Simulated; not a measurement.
## ZnO with Mg replacing Zn: Gradients around a point defect

Defect: Mg replacing Zn, neutral cell, 48 atoms; a supercell of ZnO (wurtzite type, P6_3mc) built from a structure deposited in the COD, with the ions relaxed around the defect (PBE).

```xyz
48
Lattice="6.4986 0.0000 0.0000 -4.8740 8.4419 0.0000 0.0000 0.0000 10.4114" Properties=species:S:1:pos:R:3 pbc="T T T"
Mg    0.0002    1.8773    2.5909
Zn    0.0000    1.8760    7.8181
Zn   -1.6203    4.6897    2.5961
Zn   -1.6247    4.6898    7.8018
Zn   -3.2447    7.5080    2.5968
Zn   -3.2494    7.5041    7.8007
Zn    3.2492    1.8630    2.5931
Zn    3.2493    1.8761    7.8026
Zn    1.6203    4.6937    2.5949
Zn    1.6247    4.6897    7.8026
Zn   -0.0046    7.5080    2.5960
Zn    0.0001    7.5042    7.8010
Zn    1.6313    0.9333    0.0017
Zn    1.6173    0.9435    5.2037
Zn    0.0001    3.7613    0.0025
Zn    0.0001    3.7421    5.2041
Zn   -1.6251    6.5652   -0.0074
Zn   -1.6242    6.5664    5.1987
Zn    4.8673    0.9333    0.0017
Zn    4.8813    0.9438    5.2036
Zn    3.2492    3.7518   -0.0025
Zn    3.2492    3.7518    5.1975
Zn    1.6251    6.5672   -0.0050
Zn    1.6242    6.5642    5.1981
O     1.6127    0.9440    1.9839
O     1.6219    0.9402    7.1851
O     0.0006    3.7406    1.9842
O     0.0002    3.7484    7.1856
O    -1.6251    6.5649    1.9761
O    -1.6245    6.5659    7.1811
O     4.8860    0.9443    1.9839
O     4.8767    0.9402    7.1851
O     3.2487    3.7493    1.9805
O     3.2492    3.7518    7.1808
O     1.6250    6.5691    1.9780
O     1.6245    6.5654    7.1809
O     0.0000    1.8759    4.5559
O     0.0000    1.8765    9.8023
O    -1.6226    4.6893    4.5805
O    -1.6253    4.6896    9.7844
O    -3.2495    7.5057    4.5808
O    -3.2487    7.5039    9.7832
O     3.2493    1.8739    4.5804
O     3.2493    1.8754    9.7853
O     1.6226    4.6883    4.5795
O     1.6253    4.6913    9.7855
O     0.0002    7.5066    4.5799
O    -0.0007    7.5033    9.7837
```

Sites (sets of like atoms) are named by element and the number of their first atom in this list.

The defect sits at fractional position (0.1668, 0.2224, 0.2489).

The numbers come from a DFT calculation (PBE, plane waves and PAW, scalar-relativistic, 420 eV cutoff, Γ-centred 3×2×2 k-points, Fermi–Dirac smearing 0.01 eV).

C_Q = eQV_zz/h, which is 24.18 MHz for Q = 1 b and V_zz = 10²¹ V/m²; η = (V_xx − V_yy)/V_zz.

Moments used: Q(25Mg) = 199.4 mb; Q(17O) = -25.58 mb; Q(67Zn) = 122.0 mb.

The last gradient column comes from a run on the pure host: its own cell of 4 atoms at the same lattice, PBE, 12×12×7 k-points, ions relaxed with PBE. Small differences can come from the two k-meshes. Its pressure is 5 GPa.

(1) List the sites by distance from the defect with their parameters.

Results:

(1) The run is not spin-polarised.

```csv
site,atoms alike,distance (Å),to the next image (Å),V_zz (10²¹ V/m²),η,C_Q (MHz),V_zz (η) in the pure host
Mg,1,0.00,6.50,0.25,0.07,1.18,Zn 0.52 (0.00)
O25,1,1.96,5.01,-3.39,0.12,2.10,-0.27 (0.00)
O27,1,1.96,6.79,-3.40,0.13,2.10,-0.27 (0.00)
O31,1,1.96,5.01,-3.39,0.12,2.09,-0.27 (0.00)
O37,1,1.96,6.79,-3.57,0.01,2.21,-0.27 (0.00)
O38,1,3.20,7.21,-0.17,0.10,0.103,-0.27 (0.00)
Zn15,1,3.20,7.24,0.44,0.35,1.30,0.52 (0.00)
Zn6,1,6.13,6.14,0.53,0.05,1.55,0.52 (0.00)
O30,1,6.76,6.76,-0.27,0.05,0.170,-0.27 (0.00)
```

The nearest sites are listed, then the nearest (where missing) and the farthest of each element: 9 of 48 sites, with |V_zz| up to 0.76 on the others.

Against the pure host, among the host's own atoms, the gradient tensor moves most on O27 at 1.96 Å, by 3.49 along its most changed direction (V_zz from -0.27 to -3.40, now along another axis); on O30, the farthest listed (6.76 Å), it moves by 0.01. On O25, O27 and O31 the largest value lies along another axis than in the host, so the two V_zz can't be compared directly.

The impurity has 4 O at 1.96 Å; also 1 O at 3.20 Å.

The defect repeats with the cell of 48 atoms, so it feels its images. Zn6 and O30 lie about as near to a second image as to the first, so V_zz and η there (zeros too) aren't those beside a lone defect. The shape of the repeated cell lowers the symmetry of the defect's site from 3m to 1, so η and the spread among like neighbours partly reflect the cell. With a gap of 0.9 eV on this mesh, small gradients can still move by 0.1 × 10²¹ V/m² or more as the k-mesh gets denser.

The relaxation (3 steps) took 1.7 min of wall time (6.9 min of CPU time) and 3.7 GiB at its peak, on 4 threads of Arm Neoverse V2 (aarch64; 8 cores open to the job, memory cap 8.0 GiB, no GPU), a shared host with a load of 0.2 a core.
